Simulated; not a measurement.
**HgWO4, a database entry at a rescaled volume**

```
CELL_PARAMETERS angstrom
5.70492 3.01209 0.00000
5.70492 -3.01209 0.00000
2.03271 0.00000 -4.74221
ATOMIC_POSITIONS crystal
W 0.18680 0.81320 0.75000
W 0.81320 0.18680 0.25000
Hg 0.50000 0.00000 0.00000
Hg 0.00000 0.50000 0.50000
O 0.18840 0.00480 0.97090
O 0.99520 0.81160 0.52910
O 0.81160 0.99520 0.02910
O 0.00480 0.18840 0.47090
O 0.48110 0.74910 0.52770
O 0.25090 0.51890 0.97230
O 0.51890 0.25090 0.47230
O 0.74910 0.48110 0.02770
```

Single point with r2SCAN, no spin polarisation. Cutoff 500 eV, PAW datasets, 5×5×5 Γ-centred k mesh, fermi-dirac filling (width 0.1 eV).

Problem. Is it stable against the elements?

Solution. -1.70 eV an atom against the elements' usual phases (free molecules for gases, crystals otherwise, with no correction for O₂ or N₂), so it is bound against them; other compounds may still compete. Relaxing would lower it.

Problem. Describe some of the short contacts.

Solution. W–O at 1.74 Å: least valence density 1.72 e/Å³ and ELF 0.36 there. Hg–O at 2.05 Å: least valence density 0.78 e/Å³ and ELF 0.21 there. These are pseudo-fields; inside the PAW spheres they differ from the all-electron ones.

Problem. What does the stress say?

Solution. The pressure is 0.7 GPa (compression positive), so with the atoms held at these fractions the cell would first expand. The principal stresses -1.2, 1.3, 1.9 GPa differ, so its shape would change too.

Problem. Which atom feels the largest force, and which way?

Solution. The largest is on O6 (and as large on other atoms): 0.29 eV/Å, components (0.24, 0.08, -0.14). It makes 4° with the line to a nearest neighbour, W1 at 1.96 Å, pointing towards it.

Problem. Metal or insulator? Give the gap.

Solution. The gap is 2.85 eV, indirect (the least direct gap found is 3.04 eV).

Origin: a database entry at a rescaled volume. Caveats: no spin-orbit coupling, which can shift this gap by tenths of an eV.

The run behind this (12 atoms in its input) took 3 min (wall time) on one thread (processor not recorded). The program was a development build.
